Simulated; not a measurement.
ScF3:

```
Sc F
1.0
     4.01245    0.00000    0.00000
     0.00000    4.01245    0.00000
     0.00000    0.00000    4.01245
Sc F
1 3
Direct
  0.00000 0.00000 0.00000
  0.00000 0.00000 0.50000
  0.00000 0.50000 0.00000
  0.50000 0.00000 0.00000
```

Base run:

* Program: an electronic-structure code
* Functional: r2SCAN
* Potentials or basis: built-in PAW
* Cutoff: 500 eV
* Density cutoff: 2000 eV
* k mesh: 7 × 7 × 7
* Occupations: fermi-dirac, width 0.05 eV
* Spin: no spin polarisation
* Hubbard terms: Sc d U = 2 eV

Its results: band gap on the k mesh 7.59 eV, indirect (least direct gap 8.09 eV); pressure 2.9 GPa.

**Question.** The run is repeated on the same cell with these changes: hubbard terms from Sc d U = 2 eV to Sc d U = 5 eV. What comes out?

**Answer.** Band gap on the k mesh 8.42 eV, indirect (least direct gap 8.94 eV); pressure 5.4 GPa.

Caveats: odd divisions of the mesh miss points on the zone boundary, where band edges often lie, so the gap on the mesh can be too wide; the PAW data sets come from PBE, with cores solved anew for the run's functional, which leaves a small shift of forces and pressure; the density of states is complete only up to the lowest level of the last band computed.

A k mesh can miss the band edges.

Not every run made on this cell is shown here.

Of two timed runs behind this (inputs of 4 atoms), the shorter needed 6.2 s of wall time and the longer 6.3 s, on 2 threads of Arm Neoverse V1. Launch command: `dft run input.yaml --threads 2 --pin off --max-ram 5632MiB --backend cpu --events-out ev --progress --plain --runs-dir out`. The hosts were shared with other jobs. The program was a development build.
